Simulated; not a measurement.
**BaGe₂ (I4_1/amd)**

The calculation used DFT PBEsol, scalar-relativistic, plane waves, PAW.

Cutoff 420 eV; k points 10×10×10 on the computed 6-atom cell (Γ-centred); Gaussian smearing, width 0.10 eV; no spin polarisation.

The structure is relaxed at this level of theory with its symmetry kept. Whether it is the stable form of this composition wasn't checked.

```cif
data_structure
_symmetry_space_group_name_H-M 'P 1'
_symmetry_Int_Tables_number 1
_cell_length_a 8.0307
_cell_length_b 8.0307
_cell_length_c 8.0307
_cell_angle_alpha 145.835
_cell_angle_beta 145.835
_cell_angle_gamma 49.092
_cell_volume 162.61
loop_
_atom_site_label
_atom_site_type_symbol
_atom_site_fract_x
_atom_site_fract_y
_atom_site_fract_z
_atom_site_occupancy
Ba1 Ba 0.00000 0.00000 0.00000 1
Ba2 Ba 0.75000 0.25000 0.50000 1
Ge1 Ge 0.41620 0.41620 0.00000 1
Ge2 Ge 0.16620 0.66620 0.50000 1
Ge3 Ge 0.33380 0.83380 0.50000 1
Ge4 Ge 0.58380 0.58380 0.00000 1
```

| Quantity | Value |
| --- | --- |
| Space group | I4_1/amd (No. 141) |
| Volume per atom | 27.10 Å³ |
| Formation energy from the elements' standard states (uncorrected) | -0.568 eV/atom |
| Kohn–Sham band gap | none (metal) |
| Density of states at the Fermi level | 2.35 states/eV per cell |
| Löwdin character within 0.5 eV of the Fermi level | Ge 4p 70 %, Ge 4s 11 %, unprojected 17 % |
| Bulk modulus | 45 GPa |
| Its pressure derivative | 4.2 |
| Bader charges (e) | Ba (2 in the cell) 1.13, Ge (4 in the cell) -0.56 |

Spin-orbit coupling is left out, which matters for the bands of heavy elements.

Cost: 9 runs of about 25 core-minutes in all, on Arm Neoverse V2 (shared hosts).